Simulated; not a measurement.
The system is HoCuSe2.

```
Ho Se Cu
1.0
     4.06313    0.00000    0.00000
    -2.03156    3.51877    0.00000
     0.00000    0.00000    6.38946
Ho Se Cu
1 2 1
Direct
  0.99903 0.00827 0.99477
  0.66926 0.33497 0.25987
  0.31989 0.65170 0.75679
  0.31728 0.66799 0.37268
```

The cell comes from a database or a generator and needn't be the stable form of this composition.

The cell isn't the ideal one: atoms moved at random, drawn with an rms of 0.05 Å.

A run of the program on this cell left the log below. Logs are shortened: lines on timing, memory, paths and dates and some standing lists are left out, and cuts for length are marked.

```text
Warning: RAYON_NUM_THREADS=2 ignored (pool sized by the plan → 2); use --threads N
Engine: dft, aarch64-unknown-linux-gnu
Pseudopotentials: kind: paw
Pseudopotential: Ho, paw, valence charge 21, recommended cutoff 420 eV (normal), Ho.paw
Pseudopotential: Se, paw, valence charge 16, recommended cutoff 420 eV (normal), Se.paw
Pseudopotential: Cu, paw, valence charge 19, recommended cutoff 420 eV (normal), Cu.paw
Functional definition: PBE
  parameter kappa = 0.804
  parameter beta = 0.06672455060314922
  exchange = pbe_x(kappa = kappa, mu = beta*pi^2/3)
  correlation = pbe_c(beta = beta)
Crystal: 4 atoms, lattice volume = 91.352 Å³
Basis set: ecut = 420 eV, 1785 PW (Γ), exchange–correlation on 60×60×90 points (8 copies of the dense FFT grid, shifted against one another)
Bands: 46, of which v1, the nominal top of the filled ones, is band 36 counted from 1 (35 counted from 0)
Symmetry: 1 space group operations
Space group: P1 (ITA 1), of the structure as read, at distance tolerance 4.5e-5 Å
Magnetic group: BNS 1.1 (UNI 1), of the structure as read, at distance tolerance 4.5e-5 Å
k-points: 132 of 256 (time reversal used)
Non-local potential: Ho, projectors of the file, l = 0: 3, l = 1: 2, l = 2: 2, l = 3: 3
Non-local potential: Se, projectors of the file, l = 0: 2, l = 1: 2, l = 2: 3, l = 3: 1
Non-local potential: Cu, projectors of the file, l = 0: 3, l = 1: 2, l = 2: 3, l = 3: 1
PAW form: soft (Blöchl's): semilocal exchange-correlation on the pseudo side does not see the compensation charge
PAW one-centre angular grid: Ho, 590 points (default); XC on 64 Gauss nodes
PAW one-centre angular grid: Se, 590 points (default); XC on 64 Gauss nodes
[... 78 lines left out ...]
Entropy (-TS):   -0.016398 eV (-4.100 meV/atom)
Fermi energy:    10.404443 eV
--- Per-component energies (eV) ---
  E_band       = -1192.703987
  E_kinetic    = 912.591695
  E_local      = -14172.579913  (includes V_loc(G=0)·N_el)
  E_nonlocal   = -174.650285
  E_hartree    = 6504.513625
  E_xc         = -494.768531
  E_vxc        = -538.086359  (∫ρ·V_xc dr)
  E_paw        = -12490.766111  (= ΣΔE_a)
  E_vpaw       = -228.988051  (= ΣTr[D̂ρ^β])
  E_aug_tail   = -0.000849  (compensation charges beyond the density's cutoff)
  E_ewald      = -8971.544766
  E_smearing   = -0.016398  (= −TS)
  E_closure    = 0.000000  (closes the sum)
  Σ components = -28887.221534   (vs F -28887.221534, Δ=0.00e0)
--- Forces (eV/Å), atoms counted from 1 ---
  atom   1  Ho     0.05223463    -0.35971468    -0.21522222
  atom   2  Se    -0.32815383    -0.03661494     0.27035203
  atom   3  Se     0.03764039     0.35009990    -0.30949540
  atom   4  Cu     0.23828249     0.04622478     0.25438431
  max |Σ_I F_I| component: 1.87e-5 eV/Å
--- Stress (GPa, compression-positive) ---
        1.860437       0.266282       0.004138
        0.266191       2.656263      -0.673495
        0.004276      -0.673428       1.617070
  P = ⅓ Tr σ = 2.0446 GPa (20.446 kbar)
--- Band table (eV; the first three rows and the last of 264) ---
  k-point 0 ↑: bands = ["-101.5069", "-58.9235", "-58.8978", "-58.8848", "-37.8485", "-37.2367", "-37.2358", "-37.1942", "-37.1908", "-37.1762", "-36.1796", "-36.1677", "-36.1659", "-36.1282", "-36.1280", "-12.8067", "-12.6901", "-12.6849", "-3.2233", "-1.6060", "5.4649", "6.3723", "6.4556", "6.6801", "6.7750", "6.8396", "6.8749", "7.6709", "7.6819", "7.7011", "7.7439", "8.1548", "8.1749", "8.8579", "8.9069", "10.5682", "10.6493", "10.6753", "11.9542", "13.2250", "13.2958", "13.3203", "14.6339", "14.8391", "14.9286", "17.5834"]
  k-point 1 ↑: bands = ["-101.5069", "-58.9235", "-58.8978", "-58.8848", "-37.8485", "-37.2367", "-37.2358", "-37.1942", "-37.1908", "-37.1762", "-36.1795", "-36.1677", "-36.1659", "-36.1282", "-36.1280", "-12.8073", "-12.6901", "-12.6849", "-3.1609", "-1.7085", "5.7405", "6.3704", "6.4548", "6.6318", "6.7796", "6.8345", "6.8741", "7.6594", "7.6796", "7.6890", "7.7130", "8.1353", "8.1522", "8.9977", "9.0441", "9.8286", "10.4280", "10.4507", "12.2360", "13.1627", "13.2401", "13.9034", "15.0408", "15.2902", "15.3839", "17.6371"]
  k-point 2 ↑: bands = ["-101.5069", "-58.9235", "-58.8978", "-58.8848", "-37.8485", "-37.2367", "-37.2358", "-37.1942", "-37.1908", "-37.1762", "-36.1795", "-36.1677", "-36.1659", "-36.1282", "-36.1280", "-12.8078", "-12.6901", "-12.6849", "-3.0899", "-1.8185", "6.1764", "6.3698", "6.4560", "6.4602", "6.7845", "6.8295", "6.8738", "7.5891", "7.6718", "7.6789", "7.7069", "8.1162", "8.1336", "9.1622", "9.2330", "9.3265", "10.1371", "10.2266", "12.3033", "13.0980", "13.1915", "14.4528", "15.7704", "15.9351", "16.1547", "17.0364"]
  k-point 131 ↓: bands = ["-101.4712", "-58.8908", "-58.8643", "-58.8468", "-37.2337", "-37.2330", "-37.1900", "-37.1870", "-37.1711", "-36.2431", "-36.1753", "-36.1625", "-36.1500", "-36.1226", "-36.1157", "-11.7526", "-11.6162", "-11.5717", "-2.5893", "-1.3624", "4.8506", "6.5931", "6.7135", "7.2389", "7.9032", "8.2237", "8.4685", "8.5620", "8.6655", "9.3026", "9.3880", "9.4821", "9.8466", "10.0367", "10.5439", "10.6713", "10.8015", "10.9747", "12.1940", "13.8000", "14.7952", "15.4791", "15.6239", "16.0776", "16.8807", "18.0699"]
```

Question: Write the input and the command behind it.

Answer: Single point with PBE, collinear spin, ferromagnetic start. The files as run (others can give the same):

input.yaml
```yaml
crystal:
  lattice:
    - [4.0631284093, 0.0, 0.0]
    - [-2.0315642046, 3.5187724213, 0.0]
    - [0.0, 0.0, 6.38946321]
  atoms:
    - { symbol: Ho, position: [-0.000971, 0.008274, 0.994773], spin: 4.0 }
    - { symbol: Se, position: [0.669259, 0.334969, 0.259872] }
    - { symbol: Se, position: [0.319895, 0.651695, 0.756786] }
    - { symbol: Cu, position: [0.31728, 0.667991, 0.372682], spin: 0.6 }
hamiltonian:
  xc: pbe
  pseudopotentials: { kind: paw }
magnetization:
  spin_polarized: true
kpoints:
  mp_grid: { grid: [8, 8, 4] }
scf:
  occupations: { method: fermi_dirac, width: 0.05 }
output:
  forces: true
  stress: true
  eigenvalues: true
```

Potentials or basis: built-in PAW.
The run is started by
```sh
$ dft run input.yaml --threads 2 --pin off --max-ram 5120MiB --backend cpu --events-out ev --progress --plain --runs-dir out
```

Caveat: the magnetic or orbital state may not be the lowest; spin-orbit coupling is left out, which moves the levels of the heavy elements; a cell with one magnetic atom can't hold antiferromagnetic order, which such compounds often take; without U or exact exchange the f levels are misplaced, which can close gaps and shift moments and volumes.

Time and hardware: the PBE single point behind this (4 atoms in its input) needed 7.2 min of wall time on 2 threads of Arm Neoverse V2, with a peak memory of 2.7 GiB. The host was shared, so the time is rough. The program was a development build.
